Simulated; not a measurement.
## TlI

Computed with an electronic-structure code (plane waves, PAW, 420 eV cutoff): PBE with spin–orbit coupling, two-component spinors, 6×6×4 k-mesh, Gaussian smearing of 0.05 eV. The datasets are the program's generated set soft_2.

```
CELL_PARAMETERS angstrom
2.36592 -6.70145 0.00000
2.36592 6.70145 0.00000
0.00000 0.00000 5.29069
ATOMIC_POSITIONS crystal
Tl 0.61708 0.38292 0.25000
Tl 0.38292 0.61708 0.75000
I 0.86594 0.13406 0.25000
I 0.13406 0.86594 0.75000
```

The chain of runs began from a cell as deposited in COD, expanded in volume.

The run above is the reference. The same cell was run again with other input settings; several of them aren't fit for production, so the rows show the settings' effect and aren't properties of the material.

| keys changed | outcome | ΔE (meV/atom) | P (GPa) | gap on the mesh (eV) | cell moment (μB) | largest force component (eV/Å) | SCF iterations | rough core-seconds | new warnings |
| --- | --- | --- | --- | --- | --- | --- | --- | --- | --- |
| none (reference) | converged | 0.0 | 0.0 | 1.84 | 0.00 (no moment typed) | 0.007 | – | – | – |
| kpoints.mp_grid.grid: [6, 6, 4] → [3, 3, 2] | converged | 13.8 | 0.1 | 1.99 | 0.00 (no moment typed) | 0.038 | 8 | 24 | – |
| basis.ecutwfc: 420 → "40.4 Ry"; accuracy: "low"; scf.convergence.dr2_threshold: 0.0001 | converged | -1.0 | 0.0 | 1.84 | 0.00 (no moment typed) | 0.007 | 7 | 150 | force scf threshold loose; stress scf threshold loose |
| scf.lower_state_search: "light"; hamiltonian.xc: "pbe" → "r2scan" | converged | – | -0.6 | 2.19 | 0.00 (no moment typed) | 0.025 | 9 | 120 | cutoff below recommended |
| basis.ecutwfc: 420 → "25.7 Ry"; scf.mixing.preconditioner: "none" | converged | 2.3 | 0.0 | 1.84 | 0.00 (no moment typed) | 0.008 | 8 | 50 | cutoff below recommended |
| scf.eigensolver.kind: "davidson"; crystal.symmetry: {"detect": false} | converged | 0.0 | 0.0 | 1.84 | 0.00 (no moment typed) | 0.007 | 10 | 500 | – |
| scf.occupations.method: "gaussian" → "cold"; scf.eigensolver.kind: "davidson"; basis.precision: "f64" | converged | 0.0 | 0.0 | 1.84 | 0.00 (no moment typed) | 0.007 | 10 | 200 | – |

These changes also left energy (to 0.1 meV/atom), pressure, gap, moment and forces as in the reference: scf.occupations.width: 0.05 → 0.15; scf.occupations.method: "gaussian" → "cold" | basis.xc_grid: 1; scf.eigensolver.kind: "davidson".

ΔE is the energy with the smearing extrapolated to zero. It is left out where the change alters the Hamiltonian or the spin treatment. The varied runs start from atomic densities (corrected by the program's trained start where that serves), with the default search for lower states unless a row changes it.

(1) What happens with these changes: hamiltonian.xc: "pbe" → "rpbe"?

Answer:

(1) outcome converged, P (GPa) 1.5, gap on the mesh (eV) 1.95, cell moment (μB) 0.00 (no moment typed), largest force component (eV/Å) 0.022, SCF iterations 9, rough core-seconds 100.

For this crystal the k-mesh misses a band edge: under PBE+SOC at the relaxed cell a band path gives a gap of 1.71 eV where the mesh alone gives 1.84 eV, so gaps on the mesh are upper bounds.

Of the reference: Kohn–Sham gaps of semilocal functionals lie under measured ones, often by a third or more. The relaxed cell is 8 % larger in volume than the cell of this structure in the Crystallography Open Database (38.86 Å³/atom, 1963).

Hardware for the timed runs behind this: 4 threads of Intel Xeon Platinum 8259CL (Skylake/Cascade Lake). The hosts were shared, and the program was a development build.
